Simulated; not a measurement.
**ZrO2 with Ge replacing Zr, one structure, two calculations**

Cell: a supercell of ZrO2 (fluorite type, Fm-3m) built from an entry of the Crystallography Open Database (COD), with the ions relaxed around the defect (PBE).

Space group Fm-3m (No. 225); a = 10.1400 Å.

| site | Wyckoff | site symmetry | x | y | z |
| --- | --- | --- | --- | --- | --- |
| Ge | 4a | m-3m | 0.0000 | 0.0000 | 0.0000 |
| Zr2 | 24d | m.mm | 0.2500 | 0.2500 | 0.0000 |
| Zr8 | 4b | m-3m | 0.5000 | 0.5000 | 0.5000 |
| O9 | 32f | .3m | 0.1217 | 0.1217 | 0.1217 |
| O12 | 32f | .3m | 0.6259 | 0.3741 | 0.3741 |

One atom of each set is listed; the run and its k-mesh use a cell of 24 atoms with edges of 7.17, 7.17, 7.17 Å.

First run. All values are calculated (DFT, PBE, plane waves and PAW, scalar-relativistic, 420 eV cutoff, Γ-centred 3×3×3 k-points, Fermi–Dirac smearing 0.01 eV), not measured.

| site | V_zz (10²¹ V/m²) | η |
| --- | --- | --- |
| Ge | 0.00 | – |
| Zr2 | -1.71 | 0.79 |
| O9 | 4.34 | 0.00 |
| O12 | 1.25 | 0.00 |

Second run. The same atoms and settings, except that the functional is r2SCAN and the cutoff is 500 eV.

(1) Given the first result, estimate the second.

Answers

(1) 

```tsv
site	V_zz	η	change of V_zz
Ge	0.00	–	0.00
Zr2	-1.51	0.97	+0.20
O9	4.50	0.00	+0.16
O12	1.22	0.00	-0.03
```

The largest change of V_zz is on Zr2, from -1.71 to -1.51. In per cent, |V_zz| changes by -12 on Zr, -2 to +4 on O (all sites that start above 0.5). Where |V_zz| stays above 0.1, η moves most on Zr2, from 0.79 to 0.97. Other sites without a gradient aren't listed.

The defect repeats with the cell of 24 atoms, so it feels its images: sites between two images don't show the values beside a lone defect, and zeros or small values of η there can come from the images' arrangement. The relaxation keeps the site symmetry m-3m of the start, so the impurity can't leave its site; a start off the site could end lower. This high-symmetry form of ZrO2 is unstable when cold, to shifts of the oxygen columns, towards the tetragonal form. The symmetry of the cell holds that distortion back, wholly or in part, and it would change the field gradients, the more the larger the distortion. Without spin–orbit coupling (the program notes it for Zr) the gradients can shift by some per cent, and by up to a factor of two, as the program warns.

Of two timed runs behind this (inputs of 24 atoms), the shorter took 45 s of wall time and the longer 47 s, on one thread of Arm Neoverse V1. Launch command: `dft run input.yaml --threads 1 --pin off --max-ram 2560MiB --backend cpu --events-out ev --progress --plain --runs-dir out`. The hosts were shared, so the times are rough. The program was a development build.
